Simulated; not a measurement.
Ge2Mo:

```
CELL_PARAMETERS angstrom
-1.66010 1.66010 4.09319
1.66010 -1.66010 4.09319
1.66010 1.66010 -4.09319
ATOMIC_POSITIONS crystal
Mo 0.00000 0.00000 0.00000
Ge 0.33833 0.33833 0.00000
Ge 0.66167 0.66167 0.00000
```

The cell comes from a database or a generator and needn't be the stable form of this composition.

Base run:

```yaml
Program: an electronic-structure code
Functional: r2SCAN
Potentials_or_basis: all-electron LAPW, scalar-relativistic
Cutoff: 238 eV (chosen from the basis error)
Basis_error_allowed: 0.002 eV/atom
k_mesh: 11 × 11 × 11
Occupations: fermi-dirac, width 0.05 eV
Spin: no spin polarisation
```

Its results: pressure -0.1 GPa.

Q: The run is repeated on the same cell with these changes: functional from r2SCAN to PBEsol. What comes out?

A: Pressure -2.3 GPa.

Wall times with 3 atoms in the input: r2SCAN band structure, 29 s; PBEsol band structure, 30 s. They ran on 2 threads of Arm Neoverse V2. This isn't a like-for-like benchmark. The hosts were shared, so the times are rough. The program was a development build.
